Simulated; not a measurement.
# HfW2: further runs on the relaxed cell

An exercise on one series of results from a longer session: the logs are not shown, and one member is left open.

Computed with an electronic-structure code (DFT r2SCAN, scalar-relativistic, plane waves, PAW, unless a step's input says otherwise).

## The system as given

It takes space group Fd-3m (No. 227, cubic). The conventional cell has a = 7.586 Å, b = 7.586 Å, c = 7.586 Å, α = 90.00°, β = 90.00°, γ = 90.00°. Around Hf (site symmetry -43m) lie 12 W at 3.14 Å and 4 Hf at 3.28 Å. Around W (site symmetry -3m) lie 6 W at 2.68 Å.

As a file:

```cif
data_structure
_symmetry_space_group_name_H-M 'P 1'
_symmetry_Int_Tables_number 1
_cell_length_a 5.3641
_cell_length_b 5.3641
_cell_length_c 5.3641
_cell_angle_alpha 60.000
_cell_angle_beta 60.000
_cell_angle_gamma 60.000
_cell_volume 109.14
loop_
_atom_site_label
_atom_site_type_symbol
_atom_site_fract_x
_atom_site_fract_y
_atom_site_fract_z
_atom_site_occupancy
Hf1 Hf 0.50000 0.50000 0.50000 1
Hf2 Hf 0.75000 0.75000 0.75000 1
W1 W 0.12500 0.12500 0.12500 1
W2 W 0.62500 0.12500 0.12500 1
W3 W 0.12500 0.12500 0.62500 1
W4 W 0.12500 0.62500 0.12500 1
```

This cell was relaxed beforehand with the same method: volume 18.19 Å³/atom, gap on the mesh none (metal).

The first run:

The input, input.yaml:

```yaml
crystal:
  lattice:
    - [0.0, 3.754662124, 3.754662124]
    - [3.754662124, 0.0, 3.754662124]
    - [3.754662124, 3.754662124, 0.0]
  atoms:
    - { symbol: Hf, position: [0.5, 0.5, 0.5] }
    - { symbol: Hf, position: [0.75, 0.75, 0.75] }
    - { symbol: W, position: [0.125, 0.125, 0.125] }
    - { symbol: W, position: [0.625, 0.125, 0.125] }
    - { symbol: W, position: [0.125, 0.125, 0.625] }
    - { symbol: W, position: [0.125, 0.625, 0.125] }
basis:
  ecutwfc: 500
kpoints:
  mp_grid: { grid: [8, 8, 8] }
hamiltonian:
  xc: r2scan
scf:
  occupations: { method: gaussian, width: 0.1 }
output:
  forces: true
  stress: true
  eigenvalues: true
```

Run with:

```bash
> dft run input.yaml --threads 1 --pin off --max-ram 2560MiB --backend cpu --events-out ev --progress --plain --runs-dir out
```

Among the steps run: The cell scaled to 0.97 of its volume; Point at V/V0 = 1.03; Volume × 0.94; The cell scaled to 1.06 of its volume; Point at V/V0 = 0.91; Volume × 1.10; Point at V/V0 = 0.88.

One table of the session follows, with a row left open; its other results are not shown here.

It belongs to the step «Equation of state». 

| volume (Å³/atom) | energy above the lowest point (meV/atom) | pressure (GPa) |
| --- | --- | --- |
| 16.007 | 229.3 | 37.34 |
| 16.552 | 122.5 | 25.82 |
| 17.098 | ? | ? |
| 17.644 | 12.4 | 7.41 |
| 18.189 | 0.0 | 0.00 |
| 18.735 | 11.2 | -6.47 |
| 19.281 | 43.0 | -12.08 |
| 20.008 | 112.8 | -18.36 |

**Question.** Estimate the row for volume (Å³/atom) = 17.098.

Worked estimate for «energy above the lowest point (meV/atom)». A straight line through the neighbours (16.552, 122.5) and (17.644, 12.4) gives 122.5 + (12.4 − 122.5) × (17.098 − 16.552) / (17.644 − 16.552) = 67.5; a parabola fitted to 4 rows on both sides gives 51.7.

The run gave: energy above the lowest point (meV/atom): 51.9; pressure (GPa): 15.94. In «energy above the lowest point (meV/atom)» the line misses by +15.6 and the parabola by -0.2.

Wall times with 6 atoms in the input, where recorded: r2SCAN single point (7 runs), 29 to 36 s each; r2SCAN cell relaxation, 2.3 min. They ran on one thread of Arm Neoverse V1. The times give a sense of scale, and aren't a controlled comparison. The hosts were shared with other jobs. The program was a development build.
